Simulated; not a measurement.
Input and command of a plane-wave DFT calculation:

```yaml
crystal:
  lattice:
    - [0.0, 5.470093659, -5.470093659]
    - [5.470093659, 5.470093659, 0.0]
    - [5.470093659, 0.0, -5.470093659]
  atoms:
    - { symbol: Al, position: [0.375, 0.375, 0.375] }
    - { symbol: Si, position: [0.375342147, 0.874657853, 0.375342147] }
    - { symbol: Si, position: [0.874657853, 0.375342147, 0.375342147] }
    - { symbol: Si, position: [0.874657853, 0.874657853, 0.375342147] }
    - { symbol: Si, position: [0.375342147, 0.375342147, 0.874657853] }
    - { symbol: Si, position: [0.375342147, 0.874657853, 0.874657853] }
    - { symbol: Si, position: [0.874657853, 0.375342147, 0.874657853] }
    - { symbol: Si, position: [0.875, 0.875, 0.875] }
    - { symbol: Si, position: [0.5026999673, 0.5026999673, -0.008099902] }
    - { symbol: Si, position: [0.502353428, -0.000784476, -0.000784476] }
    - { symbol: Si, position: [0.999215524, 0.502353428, -0.000784476] }
    - { symbol: Si, position: [0.999215524, -0.000784476, -0.000784476] }
    - { symbol: Si, position: [0.5026999673, 0.5026999673, 0.5026999673] }
    - { symbol: Si, position: [0.5026999673, -0.008099902, 0.5026999673] }
    - { symbol: Si, position: [0.991900098, 0.5026999673, 0.5026999673] }
    - { symbol: Si, position: [0.999215524, -0.000784476, 0.502353428] }
  host:
    lattice:
      - [0.0, 2.7350468295, 2.7350468295]
      - [2.7350468295, 0.0, 2.7350468295]
      - [2.7350468295, 2.7350468295, 0.0]
    atoms:
      - { symbol: Si, position: [0.25, 0.25, 0.25] }
      - { symbol: Si, position: [0.0, 0.0, 0.0] }
total_charge: -1
basis:
  ecutwfc: 420
  xc_grid: 2
kpoints:
  mp_grid: { grid: [1, 1, 1], shift: [0.0, 0.0, 0.0] }
hamiltonian:
  xc: pbe
scf:
  occupations: { method: gaussian, width: 0.01 }
output:
  forces: true
  stress: false
  eigenvalues: true
  charged_corrections:
    defect_position: [0.375, 0.375, 0.375]
    epsilon: [[12.9823, 0.0, 0.0], [0.0, 12.9823, 0.0], [0.0, 0.0, 12.9823]]
relax:
  adjacent_minimum: "off"
  f_tol: 0.025
  max_steps: 45
```

```bash
dft run input.yaml --threads 4 --pin off --max-ram 8192MiB --backend cpu --events-out ev --progress --plain --runs-dir out
```

Processor: Intel(R) Xeon(R) Platinum 8559C (Emerald Rapids), 4 threads, on a host shared with other jobs.

Estimate time, memory and problem size.

About 1.2 s on 4 threads of Intel(R) Xeon(R) Platinum 8559C (Emerald Rapids), with other jobs on the host, peak memory 0.45 GiB. It solves 48 bands at 1 k points (the mesh reduced by the symmetry that the task leaves, which can be less than the crystal's) with about 6375 plane waves, in 17 SCF iterations over 3 ionic steps.
